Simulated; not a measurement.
The following input was run with an electronic-structure code.

```yaml
crystal:
  lattice:
    - [5.1951977187, 0.0, 0.0]
    - [0.0, 5.5987222599, 0.0]
    - [0.0, 0.0, 25.0859313292]
  atoms:
    - { symbol: O, position: [0.6294011961, 0.2288123013, 0.2989723563] }
    - { symbol: O, position: [0.8273102315, 0.7397330097, 0.3066485295] }
    - { symbol: Li, position: [0.0, 0.3759134949, 0.3162311498] }
    - { symbol: Nb, position: [0.5, 0.878504839, 0.3165980908] }
    - { symbol: O, position: [0.3020909646, 0.6283126376, 0.345841743] }
    - { symbol: O, position: [0.1979090354, 0.0801184805, 0.3512768725] }
    - { symbol: Nb, position: [0.0, 0.8299262792, 0.3805205247] }
    - { symbol: Li, position: [0.5, 0.3325176232, 0.3808874657] }
    - { symbol: O, position: [0.6726897685, 0.9686981084, 0.3904700859] }
    - { symbol: O, position: [0.8705988039, 0.4796188168, 0.3981462591] }
    - { symbol: O, position: [0.1294011961, 0.7982893407, 0.4504130486] }
    - { symbol: O, position: [0.3273102315, 0.309210049, 0.4580892218] }
    - { symbol: Li, position: [0.5, 0.9453905342, 0.4676718421] }
    - { symbol: Nb, position: [0.0, 0.4479818783, 0.468038783] }
    - { symbol: O, position: [0.8020909646, 0.1977896769, 0.4972824352] }
    - { symbol: O, position: [0.6979090354, 0.6495955199, 0.5027175648] }
    - { symbol: Nb, position: [0.5, 0.3994033185, 0.531961217] }
    - { symbol: Li, position: [0.0, 0.9019946626, 0.5323281579] }
    - { symbol: O, position: [0.1726897685, 0.5381751478, 0.5419107782] }
    - { symbol: O, position: [0.3705988039, 0.0490958562, 0.5495869514] }
    - { symbol: O, position: [0.6294011961, 0.3677663801, 0.6018537409] }
    - { symbol: O, position: [0.8273102315, 0.8786870884, 0.6095299141] }
    - { symbol: Li, position: [0.0, 0.5148675736, 0.6191125343] }
    - { symbol: Nb, position: [0.5, 0.0174589177, 0.6194794753] }
    - { symbol: O, position: [0.3020909646, 0.7672667163, 0.6487231275] }
    - { symbol: O, position: [0.1979090354, 0.2190725593, 0.654158257] }
    - { symbol: Nb, position: [0.0, 0.9688803579, 0.6834019092] }
    - { symbol: Li, position: [0.5, 0.471471702, 0.6837688502] }
    - { symbol: O, position: [0.6726897685, 0.1076521872, 0.6933514705] }
    - { symbol: O, position: [0.8705988039, 0.6185728955, 0.7010276437] }
basis:
  ecutwfc: 420
kpoints:
  mp_grid: { grid: [5, 5, 1] }
hamiltonian:
  xc: pbesol
scf:
  occupations: { method: gaussian, width: 0.05 }
  max_iter: 99
output:
  forces: true
  stress: true
  eigenvalues: true
efield:
  axis: 3
  dipole_correction: true
  ramp_width: 0.04
  ramp_position: 0.651
```

Command:
```bash
dft run input.yaml --threads 4 --pin off --max-ram 10240MiB --backend cpu --events-out ev --progress --plain --runs-dir out
```

Computed with an electronic-structure code, DFT PBEsol, scalar-relativistic, plane waves, PAW.

Part of what the program printed, abridged:

```
Pseudopotentials: kind: paw
Pseudopotential: O, paw, valence charge 6, recommended cutoff 420 eV (normal)
Pseudopotential: Li, paw, valence charge 3, recommended cutoff 420 eV (normal)
Pseudopotential: Nb, paw, valence charge 13, recommended cutoff 420 eV (normal)
Functional definition: PBEsol
Crystal: 30 atoms, lattice volume = 729.661 Å³
Basis set: ecut = 420 eV, 14305 PW (Γ), exchange–correlation on 72×80×360 points (8 copies of the dense FFT grid, shifted against one another)
Bands: 132, of which v1, the nominal top of the filled ones, is band 102 counted from 1 (101 counted from 0)
Symmetry: 1 space group operations
k-points: 13 of 25 (time reversal used)
Initial density: superposition of atomic densities (neutral atoms: chi_scale 0, normalization atom), corrected by the library's trained network
Initial wavefunctions: pseudopotential atomic-orbital guess
Functional: x = pbesol(κ = 0.804, μ = 0.12345679), c = pbesol(β = 0.046)
Error: efield: ion 24 (O) at fractional coordinate 0.6487 along the field axis lies inside the sawtooth ramp with 2 of the planes that the density is read on at each end, [0.6399, 0.7021] — the ramp must sit in vacuum (an ion there feels the fictitious reversed slope); set or move the ramp (efield.ramp_position / ramp_width) or move the geometry
```

The program refused the input.

It took 0.38 s on 4 threads of Intel(R) Xeon(R) 6975P-C (Granite Rapids), on a shared host, peak memory 0.94 GiB.